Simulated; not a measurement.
**Na$_{2}$Te: energy along a strain**

Na$_{2}$Te, Fm-3m, a = 7.314 Å (as given, not relaxed at this level: -0.5 GPa). The structure is a COD entry; whether it is the stable form wasn't checked. The program: PBEsol, PAW, 420 eV, Γ-centred 6×6×6 mesh on 3 atoms, Gaussian smearing 0.05 eV; no spin polarisation. Cell vectors (Å): 0.000 3.657 3.657; 3.657 0.000 3.657; 3.657 3.657 0.000. The cell is strained by x per cent times the pattern (0 0 0 1 0 0) in the order xx yy zz yz xz xy (engineering shears), with fractional coordinates held. y is the free energy over the start, V0 = 32.605 Å³/atom. Symmetry makes y even in x.

```
x (%) y (meV/atom)
-2.00          0.55
-1.00          0.14
 0.00          0.00
 0.25          0.01
 0.50             ?
 0.75          0.08
 1.25          0.22
 1.50          0.31
 1.75          0.42
```

Question: Fit y = c2 x² + c4 x⁴ to the other rows, get the stiffness along the pattern, and predict the missing energy.

Answer: Least squares on the rows shown. y = 0.1404 x² − 0.0008278 x⁴. The clamped-ion stiffness p·C·p = 2 × 1.404 eV × 160.2 / 32.605 Å³ = 13.8 GPa, which is C44 in these axes (second derivative at the start, which stands under stress). At x = 0.50 the fit asked for gives 0.04 meV/atom. The run gave 0.03 meV/atom, so the fit is 0.01 meV/atom too high, a small miss on the scale of the series.

Timing: 9 of the runs behind this (PBEsol single point; inputs of 3 atoms) took 2.8 to 6.8 s of wall time each (median 5.1 s), on one thread of Arm Neoverse V1 or Intel Xeon Platinum 8375C (Ice Lake). Launch command of the longest: `dft run input.yaml --threads 1 --pin off --max-ram 2560MiB --backend cpu --events-out ev --progress --plain --runs-dir out`. The hosts were shared, and the program was a development build.
